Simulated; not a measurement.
**MgSe₂O₅: Electrostatic potentials at the O nuclei**

Cell: a computed structure from the Materials Project (it need not be an observed phase), atoms as given.

```cif
data_MgSe2O5
_symmetry_space_group_name_H-M 'Pbcn'
_symmetry_Int_Tables_number 60
_cell_length_a 6.8256
_cell_length_b 10.3952
_cell_length_c 6.0184
_cell_angle_alpha 90.000
_cell_angle_beta 90.000
_cell_angle_gamma 90.000
loop_
_atom_site_label
_atom_site_type_symbol
_atom_site_symmetry_multiplicity
_atom_site_Wyckoff_symbol
_atom_site_fract_x
_atom_site_fract_y
_atom_site_fract_z
Mg Mg 4 c 0.0000 0.5605 0.7500
Se Se 8 d 0.1326 0.8457 0.5291
O13 O 4 c 0.5000 0.5683 0.2500
O17 O 8 d 0.1918 0.7085 0.6579
O25 O 8 d 0.3423 0.0674 0.0474
```

One atom of each set is listed.

Method: Kohn–Sham DFT, PBE, plane waves and PAW, scalar-relativistic, 420 eV cutoff, Γ-centred 3×2×4 k-points, Fermi–Dirac smearing 0.02 eV.

The potential at a nucleus is that of all electrons and the other nuclei. A higher potential binds the core electrons more strongly, so differences between sites of one element are the initial-state part of core-level shifts.

Task: Rank the O sites by the potential at the nucleus, lowest first, and give each against the lowest.
A. O17: 1 Se at 1.67 Å, 1 Mg at 2.09 Å, angle 127°; also 1 Se at 2.60 Å
B. O25: 1 Se at 1.70 Å, 2 Mg at 2.09–2.10 Å
C. O13: 2 Se at 1.84 Å, angle 122°

Result: A (0.00 V), B (0.15 V), C (0.70 V).

At this cell the PBE pressure is 5 GPa, with principal stresses up to 5 GPa in size, so it isn't the equilibrium cell of PBE. The largest force is 0.5 eV/Å, so the atoms aren't at the calculated equilibrium and relaxing them would move these values.

Run time: the run behind this (32 atoms in its input) took 68 s of wall time on one thread of Intel Xeon Platinum 8488C (Sapphire Rapids), with a peak memory of 1.2 GiB. The command was `dft run input.yaml --threads 1 --pin off --max-ram 3072MiB --backend cpu --events-out ev --progress --plain --runs-dir out`. The host was shared, and the program was a development build.
